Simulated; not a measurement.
# GdAlO3 (Pm-3m) in the unnamed code: notebook

One crystal, GdAlO3, is run at these levels: HSE06, PBE0; tasks: band structure.

Everything below comes from runs of the unnamed code. Logs are shortened: lines on timing, memory, paths and dates and some standing lists are left out, and cuts for length are marked.

### 1 Starting point

Symmetry: Pm-3m, No. 221, cubic system. The conventional cell has a = 3.735 Å, b = 3.735 Å, c = 3.735 Å, α = 90.00°, β = 90.00°, γ = 90.00°. Gd (site symmetry m-3m) is surrounded by 12 O at 2.64 Å. Al (site symmetry m-3m) has 6 O at 1.87 Å as nearest neighbours. Around O (site symmetry 4/mmm) lie 2 Al at 1.87 Å.

The cell comes from a database or a generator and needn't be the stable form of this composition.

### 2 Band structure, HSE06, collinear spin, ferromagnetic start

Contents of input:

```
crystal:
  lattice:
    - [3.735328, 0.0, 0.0]
    - [0.0, 3.735328, 0.0]
    - [0.0, 0.0, 3.735328]
  atoms:
    - { symbol: Gd, position: [0.0, 0.0, 0.0], spin: 7.0 }
    - { symbol: Al, position: [0.5, 0.5, 0.5] }
    - { symbol: O, position: [0.5, 0.5, 0.0] }
    - { symbol: O, position: [0.5, 0.0, 0.5] }
    - { symbol: O, position: [0.0, 0.5, 0.5] }
hamiltonian:
  xc: hse06
  pseudopotentials: { kind: paw }
magnetization:
  spin_polarized: true
kpoints:
  mp_grid: { grid: [6, 6, 6] }
  band_path:
    path:
      - [[0.0, 0.0, 0.0], [0.0, 0.5, 0.0], [0.5, 0.5, 0.0], [0.0, 0.0, 0.0], [0.5, 0.5, 0.5], [0.0, 0.5, 0.0]]
      - [[0.5, 0.5, 0.0], [0.5, 0.5, 0.5]]
    npoints: 4
scf:
  occupations: { method: fermi_dirac, width: 0.05 }
  n_extra_bands: 12
output:
  forces: true
  stress: true
  eigenvalues: true
  fatbands: false
  write_density: true
  write_potential: true
  elf: true
  volumetric_format: npy
```

Potentials or basis: unnamed-code PAW.

Output:

```text
Warning: output.stress: scf.convergence.dr2_threshold = 1e-7 eV (the SCF's general default) is looser than the 5e-10 eV advised for a printed stress (1e-10 eV for each atom of the cell: 5). What an SCF threshold leaves in a stress goes as its square root, and in the free energy as the threshold itself, and one threshold admits the most on a small cell: of the crystals measured, under no hybrid functional and no lock of the moments, on runs that ended without the residual-converged pass, on stresses that held no estimate of that error, the worst erred by over 100 MPa in a component at 1e-7 eV an atom and by under 5 at 1e-10. Set scf.convergence.dr2_threshold to 5e-10 eV or tighter. The threshold is an SCF's pass mark: one that does not reach it within its budget of iterations ends unconverged, or closes short of it on a stop that the run arms, and scf.convergence.dr2_threshold's page says what that costs each kind of run
Warning: output.stress: scf.exx.energy_threshold = 1e-6 eV is looser than the 5e-8 eV advised for a stress under a hybrid functional (1e-8 eV for each atom of the cell: 5). Every SCF of the exchange loop can meet its threshold on dr2 while the loop round them stops early: no threshold on dr2 bounds what that leaves in the stress. Set scf.exx.energy_threshold to 5e-8 eV or tighter. The threshold is the loop's pass mark: a loop that does not reach it within its budget of cycles ends unconverged, and scf.exx.energy_threshold's page has the law
scf.n_extra_bands = 12 over 20 filled bands (N_el = 39.0): the run solves 32 bands
GPUs: using 1 of 1 available (devices: 1).
Engine: dft, x86_64-unknown-linux-gnu
Pseudopotentials: kind: paw
Pseudopotential: Gd, paw, valence charge 18, recommended cutoff 420 eV (normal), Gd.paw
Pseudopotential: Al, paw, valence charge 3, recommended cutoff 420 eV (normal), Al.paw
Pseudopotential: O, paw, valence charge 6, recommended cutoff 420 eV (normal), O.paw
Functional definition: HSE06
  parameter a = 0.25
  parameter omega = 0.11/bohr
  exchange = pbe_x - a*pbe_x_sr(omega) + a*exact_x_sr(omega)
  correlation = pbe_c
device memory: the entry about to start is reckoned to put 1.2 GiB on a device that reports 46.7 GiB free (of which the cap on the GPU budget leaves the run 18.0 GiB)
GPU FFT provider: cuFFT
GPU libraries: cuBLAS 13.8.2, cuFFT 12.4.0, cuSOLVER 12.3.4
Crystal: 5 atoms, lattice volume = 52.118 Å³
Basis set: ecut = 420 eV, 1021 PW (Γ), exchange–correlation on 50×50×50 points (8 copies of the dense FFT grid, shifted against one another)
Bands: 32, of which v1, the nominal top of the filled ones, is band 20 counted from 1 (19 counted from 0)
Symmetry: 48 space group operations
Space group: Pm-3m (ITA 221), of the structure as read, at distance tolerance 3.7e-5 Å
Magnetic group: BNS 221.92 (UNI 1594), of the structure as read, at distance tolerance 3.7e-5 Å
k-points: 20 of 216
Non-local potential: Gd, projectors of the file, l = 0: 3, l = 1: 2, l = 2: 2, l = 3: 3
Non-local potential: Al, projectors of the file, l = 0: 2, l = 1: 2, l = 2: 1
Non-local potential: O, projectors of the file, l = 0: 2, l = 1: 2, l = 2: 1
PAW form: soft (Blöchl's): semilocal exchange-correlation on the pseudo side does not see the compensation charge
PAW frozen core: Gd, regenerated for the run's functional, and the local potential with it (the file was generated under x = pbe(κ = 0.804, μ = 0.2195149727645171), c = pbe(β = 0.06672455060314922))
PAW frozen core: Al, regenerated for the run's functional, and the local potential with it (the file was generated under x = pbe(κ = 0.804, μ = 0.2195149727645171), c = pbe(β = 0.06672455060314922))
PAW frozen core: O, regenerated for the run's functional, and the local potential with it (the file was generated under x = pbe(κ = 0.804, μ = 0.2195149727645171), c = pbe(β = 0.06672455060314922))
PAW one-centre angular grid: Gd, 590 points (default); XC on 96 Gauss nodes
PAW one-centre angular grid: Al, 110 points (default); XC on 64 Gauss nodes
PAW one-centre angular grid: O, 110 points (default); XC on 96 Gauss nodes
Initial density: superposition of atomic densities (chi_scale 0.1, normalization cell, long waves kept (reshape's long-wave potential 0.00 eV rms))
Starting moments: Σ|m| = 7 μB on 1 of 5 sites
Initial wavefunctions: pseudopotential atomic-orbital guess
GPU buffer pool allocated for 15625 grid points (all kernels)
GPU transforms: local potential and band sums: pruned to the plane-wave sphere, on 25×25×25
Functional: x = pbe(κ = 0.804, μ = 0.2195149727645171), c = pbe(β = 0.06672455060314922), warm-up for x = pbe(κ = 0.804, μ = 0.2195149727645171) + 0.25 (exact − pbe) at short range (hse, ω = 0.20786987370883472 Å⁻¹), c = pbe(β = 0.06672455060314922); HSE06 as pw.x's `hse` composes it (authors' and Libxc's form: `xc: wpbeh`)
SCF iter   1: F=—  HF=-11585.087850 eV  |F-HF|=—  |Δ(HF+E_count)|=         —  Δρ=6.22e-1 (↑2.62e-1 ↓6.22e-1)  dr2=4.49e2  dr2_m=2.16e1  M=0.755 μB ∫|m|=0.767 μB  β_m=0.03  ethr=1.00e-1  ⟨swp⟩=5.3  Hψ=3598  notcnv=0
Mixer restart at iter 1: flushing history
[... 47 lines left out ...]
Exchange kernel: α = 0.2500, screened, ω = 0.2079 Å⁻¹, Wigner–Seitz truncation, v(0) = 1046.5247 eV·Å³, q-mesh 6×6×6, nearest image of the exchange supercell L = 22.41 Å, pair-density grid 18×18×18, without the augmentation charges, whose exchange is taken in its separable form by FFT convolution over the k-point mesh (sized by the pseudopotential files, 25×25×25 at the most), smooth part of the exact exchange by density-matrix convolution in up to 5.15 GiB of GPU memory as planned if the GPU has room (build and FFT work areas not counted)
Frozen-core exchange: fock
SCF iter   1: F=—  HF=-11583.429612 eV  |F-HF|=—  |Δ(HF+E_count)|=         —  Δρ=1.23e-4 (↑6.80e-5 ↓1.23e-4)  dr2=1.97e-5  dr2_m=6.10e-7  M=7.000 μB ∫|m|=7.069 μB  β_m=0.30  ethr=4.25e-6  ⟨swp⟩=3.7  Hψ=2768  notcnv=0
preconditioner: auto → none  [insulator: Δε(μ)=4.041 eV  Ē_g=18.472 eV  σ=0.050 eV  W_gap=1.00  n_scr=18 (ndim 8)  ℏωp=31.3 eV  f_vac=0.000  D(μ)=0.00/eV (n_scr^D=0)]
SCF iter   2: F=—  HF=-11583.429615 eV  |F-HF|=—  |Δ(HF+E_count)|=   3.77e-6  Δρ=6.75e-5 (↑4.20e-5 ↓6.75e-5)  dr2=3.55e-6  dr2_m=6.36e-7  M=7.000 μB ∫|m|=7.068 μB  β_m=0.36  ethr=4.78e-8  ⟨swp⟩=4.2  Hψ=2918  notcnv=0  defer=1
SCF iter   3: F=—  HF=-11583.429616 eV  |F-HF|=—  |Δ(HF+E_count)|=   3.43e-7  Δρ=4.74e-5 (↑4.74e-5 ↓2.68e-5)  dr2=9.92e-7  dr2_m=2.65e-7  M=7.000 μB ∫|m|=7.068 μB  β_m=0.47  ethr=9.00e-9  ⟨swp⟩=3.7  Hψ=2588  notcnv=0  defer=5
SCF iter   4: F=—  HF=-11583.429616 eV  |F-HF|=—  |Δ(HF+E_count)|=   1.16e-7  Δρ=2.11e-5 (↑1.40e-5 ↓2.11e-5)  dr2=1.74e-7  dr2_m=9.79e-8  M=7.000 μB ∫|m|=7.068 μB  β_m=0.54  ethr=2.48e-9  ⟨swp⟩=4.0  Hψ=2744  notcnv=0  defer=4
SCF iter   5: F=—  HF=-11583.429616 eV  |F-HF|=—  |Δ(HF+E_count)|=   4.24e-8  Δρ=8.38e-6 (↑1.93e-6 ↓8.38e-6)  dr2=2.79e-8  dr2_m=9.41e-9  M=7.000 μB ∫|m|=7.068 μB  β_m=0.73  ethr=4.43e-10  ⟨swp⟩=4.3  Hψ=2963  notcnv=0  defer=10
SCF iter   6: F=-11583.429616 eV  HF=-11583.429616 eV  |F-HF|=1.25e-9  |Δ(HF+E_count)|=  2.62e-10  Δρ=2.03e-6 (↑2.03e-6 ↓1.40e-6)  dr2=1.20e-9  dr2_m=1.11e-9  M=7.000 μB ∫|m|=7.068 μB  ethr=7.14e-11  ⟨swp⟩=4.4  Hψ=3038  notcnv=0  defer=7
SCF 3 converged in 6 iterations: F = -11583.429616 eV  dr2 = 1.20e-9
  Residual-converged pass: ⟨swp⟩=2.7  Hψ=2165  notcnv=0  max |occ|·‖R‖ = 2.4e-6 eV (tolerance 2.4e-6 eV)  dr2=1.27e-9  dr2_m=1.08e-9  dr2_onsite=2.15e-9  max |Δocc| = 0.0e0
hybrid outer 2: dexx = +5.599e-6 eV, tail = 1.61e-7 eV, Δε = 8.49e-3 eV (about 2.82e-4 eV left of the loop's levels)
GPU FFT provider: cuFFT
GPU libraries: cuBLAS 13.8.2, cuFFT 12.4.0, cuSOLVER 12.3.4
GPU buffer pool allocated for 15625 grid points (all kernels)
GPU transforms: local potential and band sums: pruned to the plane-wave sphere, on 25×25×25
Exchange kernel: α = 0.2500, screened, ω = 0.2079 Å⁻¹, Wigner–Seitz truncation, v(0) = 1046.5247 eV·Å³, q-mesh 6×6×6, nearest image of the exchange supercell L = 22.41 Å, pair-density grid 18×18×18, without the augmentation charges, whose exchange is taken in its separable form by FFT convolution over the k-point mesh (sized by the pseudopotential files, 25×25×25 at the most), smooth part of the exact exchange by density-matrix convolution in up to 5.15 GiB of GPU memory as planned if the GPU has room (build and FFT work areas not counted)
Frozen-core exchange: fock
SCF iter   1: F=—  HF=-11583.429615 eV  |F-HF|=—  |Δ(HF+E_count)|=         —  Δρ=2.38e-6 (↑2.38e-6 ↓1.27e-6)  dr2=9.96e-10  dr2_m=1.44e-9  M=7.000 μB ∫|m|=7.068 μB  β_m=0.30  ethr=2.06e-9  ⟨swp⟩=5.6  Hψ=2790  notcnv=0
preconditioner: auto → none  [insulator: Δε(μ)=4.046 eV  Ē_g=18.473 eV  σ=0.050 eV  W_gap=1.00  n_scr=18 (ndim 8)  ℏωp=31.3 eV  f_vac=0.000  D(μ)=0.00/eV (n_scr^D=0)]
SCF iter   2: F=-11583.429615 eV  HF=-11583.429615 eV  |F-HF|=6.22e-10  |Δ(HF+E_count)|=   1.84e-9  Δρ=1.75e-6 (↑1.75e-6 ↓1.29e-6)  dr2=2.08e-10  dr2_m=1.02e-9  M=7.000 μB ∫|m|=7.068 μB  ethr=2.24e-12  ⟨swp⟩=5.0  Hψ=3427  notcnv=0  defer=2
SCF 4 converged in 2 iterations: F = -11583.429615 eV  dr2 = 2.08e-10
  Residual-converged pass: ⟨swp⟩=1.9  Hψ=1385  notcnv=0  max |occ|·‖R‖ = 2.4e-6 eV (tolerance 2.4e-6 eV)  dr2=2.08e-10  dr2_m=1.02e-9  dr2_onsite=3.53e-9  max |Δocc| = 0.0e0
hybrid outer 3: dexx = +1.687e-9 eV, tail = 9.56e-9 eV, Δε = 7.95e-5 eV (about 4.06e-5 eV left of the loop's levels), ΔF = 1.72e-26 eV/Å (tail inf)
device memory: the entry about to start is reckoned to put 0.5 GiB on a device that reports 48.3 GiB free (of which the cap on the GPU budget leaves the run 18.0 GiB)
NSCF: frozen V_eff on 26 k-points, pencils in batches of 32, up to order 144
this state was not tested for a lower state beside it, because the functional holds exact exchange (a hybrid, or Hartree-Fock), whose exchange loop this test does not read (fock_operator); the stability check (scf.self_checks: high) cannot read this state: a pseudopotential is PAW: the check reads norm-conserving sets alone
hybrid SCF converged: 3 outer / 14 inner (+12 warm-up), last move |dexx| = 1.69e-9 eV, tail = 9.56e-9 eV
Magnetization: 7.0000 μB (23.0000 up, 16.0000 down)
Absolute magnetization: 7.0684 μB (∫|ρ↑−ρ↓|, with the PAW one-centre terms)
Spin contamination: 0.0073 ħ² per cell (⟨S²⟩ above its minimum at these occupations)
Per-site moments (μB) at R_I (Å): [(6.958859598060337, 1.0895262504868435), (7.126492490081437e-5, 0.7704114), (-0.010483440483286354, 0.7704114), (-0.010483440483287351, 0.7704114), (-0.010483440483287114, 0.7704114)]
Free energy (F): -11583.429615 eV
Frozen-core exchange: fock
Harris-Foulkes:  -11583.429615 eV  (|F-HF|=6.22e-10)
Internal energy: -11583.429615 eV  (E = F + TS)
E sigma→0 (E₀):  -11583.429615 eV
Fermi energy:    13.568872 eV
--- Per-component energies (eV) ---
  E_band       = 21.128615
  E_kinetic    = 962.800554
  E_local      = -2529.333128  (includes V_loc(G=0)·N_el)
  E_nonlocal   = 437.016292
  E_hartree    = 1007.347041
  E_xc         = -399.818479
  E_vxc        = -453.990194  (∫ρ·V_xc dr)
  E_exx        = -122.009851  (= α·E_x^exact, valence–valence)
  E_paw        = -7370.963205  (= ΣΔE_a)
  E_vpaw       = -166.046019  (= ΣTr[D̂ρ^β])
  E_aug_tail   = 0.007407  (compensation charges beyond the density's cutoff)
  E_ewald      = -3568.787284
  E_core_change = 0.311036  (= ΣΔE_core)
  E_smearing   = -0.000000  (= −TS)
  E_closure    = -0.000000  (closes the sum)
  Σ components = -11583.429615   (vs F -11583.429615, Δ=0.00e0)
--- Forces (eV/Å), atoms counted from 1 ---
  atom   1  Gd    -0.00000000     0.00000000     0.00000000
  atom   2  Al    -0.00000000     0.00000000     0.00000000
  atom   3  O     -0.00000000     0.00000000     0.00000000
  atom   4  O     -0.00000000    -0.00000000     0.00000000
  atom   5  O     -0.00000000    -0.00000000     0.00000000
  max |Σ_I F_I| component: 1.88e-26 eV/Å
--- Stress (GPa, compression-positive) ---
       -5.822813       0.000000       0.000000
        0.000000      -5.822813       0.000000
        0.000000       0.000000      -5.822813
  P = ⅓ Tr σ = -5.8228 GPa (-58.228 kbar)
--- Band table (eV; the first three rows and the last of 40) ---
  k-point 0 ↑: bands = ["-34.8503", "-10.8428", "-10.8428", "-10.8428", "-9.1031", "-6.4799", "-6.4799", "5.3545", "5.3545", "5.3545", "5.5469", "5.5469", "5.5469", "5.7011", "6.2980", "6.2980", "6.2980", "10.0880", "10.0880", "10.0880", "10.8330", "10.8330", "10.8330", "15.5736", "15.5736", "17.6379", "17.6379", "17.6379", "18.5328", "21.6213", "28.5191", "28.5191"]
  k-point 1 ↑: bands = ["-34.8462", "-11.1273", "-10.8290", "-10.8290", "-8.7428", "-6.5578", "-6.4608", "5.4052", "5.4052", "5.4094", "5.5596", "5.5596", "5.5787", "5.6984", "6.2606", "6.2606", "6.3366", "9.5453", "9.8027", "9.8027", "10.1875", "10.6466", "10.6466", "16.0937", "16.3599", "17.7574", "18.3600", "18.3600", "19.3372", "22.1829", "27.7080", "28.6145"]
  k-point 2 ↑: bands = ["-34.8380", "-11.5437", "-10.8013", "-10.8013", "-8.0557", "-6.8421", "-6.4221", "5.5346", "5.5346", "5.5463", "5.5986", "5.5986", "5.6582", "5.6929", "6.1199", "6.1199", "6.5966", "8.6793", "8.8646", "9.4125", "9.4125", "10.2340", "10.2340", "17.3391", "17.7584", "18.0195", "19.8175", "19.8175", "21.1659", "23.5286", "26.4445", "27.0980"]
  k-point 19 ↓: bands = ["-31.4698", "-8.7319", "-8.7319", "-8.7319", "-7.3187", "-7.3187", "-7.3187", "2.9640", "7.4576", "7.4576", "7.4576", "9.5340", "9.5340", "11.2863", "11.2863", "11.2863", "17.6541", "17.6541", "17.6541", "17.8209", "17.9482", "17.9482", "17.9482", "18.4703", "18.4703", "18.4703", "21.0560", "21.0560", "22.7944", "26.7949", "26.7949", "26.7949"]
```

Wall time 2.2 min (1 × NVIDIA H100 80GB HBM3 with 2 threads of AMD EPYC 7R13 (Zen 3), shared host); peak memory 3.1 GiB.

Results:

| Quantity | Value |
| --- | --- |
| Free energy | -11583.4296 eV |
| Pressure | -5.8 GPa |
| Band gap on the k mesh | 4.05 eV, indirect (least direct gap 4.74 eV) |
| Band gap along the path | 4.05 eV, indirect (least direct gap 4.74 eV) |
| Net moment | 7.00 μB per cell |
| Absolute moment | 7.07 μB per cell |
| Site moments | Gd +6.96; Al +0.00; O -0.01 μB |

Levels at the corners of the path, in eV from the valence-band top:
Spin up:
| point | band 20 | band 21 | band 22 | band 23 | band 24 | band 25 | band 26 | band 27 |
| --- | --- | --- | --- | --- | --- | --- | --- | --- |
| Γ | -1.44 | -0.69 | -0.69 | -0.69 | 4.05 | 4.05 | 6.11 | 6.11 |
| X | -2.21 | -2.21 | -1.54 | -1.54 | 6.61 | 6.64 | 6.90 | 9.08 |
| M | -2.29 | -2.29 | -2.03 | -0.34 | 7.03 | 7.14 | 9.01 | 9.01 |
| Γ | -1.44 | -0.69 | -0.69 | -0.69 | 4.05 | 4.05 | 6.11 | 6.11 |
| R | -1.99 | 0.00 | 0.00 | 0.00 | 6.10 | 6.10 | 6.10 | 8.26 |
| X | -2.21 | -2.21 | -1.54 | -1.54 | 6.61 | 6.64 | 6.90 | 9.08 |
| M | -2.29 | -2.29 | -2.03 | -0.34 | 7.03 | 7.14 | 9.01 | 9.01 |
| R | -1.99 | 0.00 | 0.00 | 0.00 | 6.10 | 6.10 | 6.10 | 8.26 |
Spin down:
| point | band 13 | band 14 | band 15 | band 16 | band 17 | band 18 | band 19 | band 20 |
| --- | --- | --- | --- | --- | --- | --- | --- | --- |
| Γ | -1.82 | -0.70 | -0.70 | -0.70 | 4.80 | 4.80 | 6.22 | 6.35 |
| X | -2.42 | -2.42 | -1.52 | -1.52 | 5.99 | 6.11 | 6.19 | 6.24 |
| M | -2.31 | -2.31 | -2.03 | -0.34 | 6.03 | 6.03 | 6.21 | 6.22 |
| Γ | -1.82 | -0.70 | -0.70 | -0.70 | 4.80 | 4.80 | 6.22 | 6.35 |
| R | -1.99 | -0.24 | -0.24 | -0.24 | 6.13 | 6.13 | 6.13 | 6.29 |
| X | -2.42 | -2.42 | -1.52 | -1.52 | 5.99 | 6.11 | 6.19 | 6.24 |
| M | -2.31 | -2.31 | -2.03 | -0.34 | 6.03 | 6.03 | 6.21 | 6.22 |
| R | -1.99 | -0.24 | -0.24 | -0.24 | 6.13 | 6.13 | 6.13 | 6.29 |

Caveat: the magnetic or orbital state may not be the lowest; the pressure holds a Pulay correction of +0.5 GPa for the finite cutoff; spin-orbit coupling is left out, which moves the levels of the heavy elements; a cell with one magnetic atom can't hold antiferromagnetic order, which such compounds often take; the PAW data sets come from PBE, with cores solved anew for the run's functional, which leaves a small shift of forces and pressure; the thresholds are loose for stress.

[end of part 1 of 2]
